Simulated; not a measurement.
## AgCl: energy above lowest point against volume scale

Results calculated with an electronic-structure code, not measured. Free energy against uniform scaling of the volume at fixed shape and fractions; periodic cell, basis, potentials, k mesh and filling as listed.

The cell before it is scaled or strained (space group Cmcm, No. 63):
```
CELL_PARAMETERS angstrom
1.66850 -4.95350 0.00000
1.66850 4.95350 0.00000
0.00000 0.00000 4.09500
ATOMIC_POSITIONS crystal
Ag 0.60200 0.39800 0.25000
Ag 0.39800 0.60200 0.75000
Cl 0.86000 0.14000 0.25000
Cl 0.14000 0.86000 0.75000
```

Settings of every row: functional PBEsol; dispersion none; potentials PAW; wave cutoff 450 eV; density cutoff 1800 eV; k mesh 6x6x6; k shift 0x0x0; occupations fixed; smearing width 0 eV; spin none.

Limits: minimum outside the range.

| row | volume scale | V (Å³/atom) | energy above lowest point (meV/atom) |
| --- | --- | --- | --- |
| 1 | 0.88 | 14.892 | 294 |
| 2 | 0.92 | 15.569 | 186.6 |
| 3 | 0.96 | 16.246 | 109.7 |
| 4 | 1 | 16.922 | ? |
| 5 | 1.04 | 17.599 | 23.7 |
| 6 | 1.08 | 18.276 | 5.7 |
| 7 | 1.12 | 18.953 | 0 |

Question: what energy above lowest point should row 4 give?

Worked fit of energy above lowest point. Take u = (V_r/V)^(2/3) − 1 with V_r = 16.922 Å³ an atom, which is twice the finite (Eulerian) strain; such expansions in the strain, on which the Birch-Murnaghan equation of state is built, carry the rest volume and the bulk modulus. The shown rows have u = 0.08893, 0.05713, 0.02755, -0.02581, -0.05002, -0.07278. Least squares give energy above lowest point = 57.11 + 1586.9 × u + 11512 × u² + 6719 × u³ meV/atom; a parabola predicts inner rows, each left out in turn, worse (root mean square 1.2 against 0.011 meV/atom). All shown rows lie on it to the printed digit. The withheld row has u = 0, so the fit gives 57.11 + 1586.9 × (0) + 11512 × (0)² + 6719 × (0)³ = 57.1 meV/atom.

The calculation gave 57 meV/atom. The fit lies 0.1 meV/atom (0.034 % of the column's range) above it, one unit of the last digit.

Time and hardware: 7 timed runs behind this (inputs of 4 atoms) took 3 to 3.4 s of wall time each (median 3.2 s), on one thread of Arm Neoverse V2. The hosts were shared, and the program was a development build.
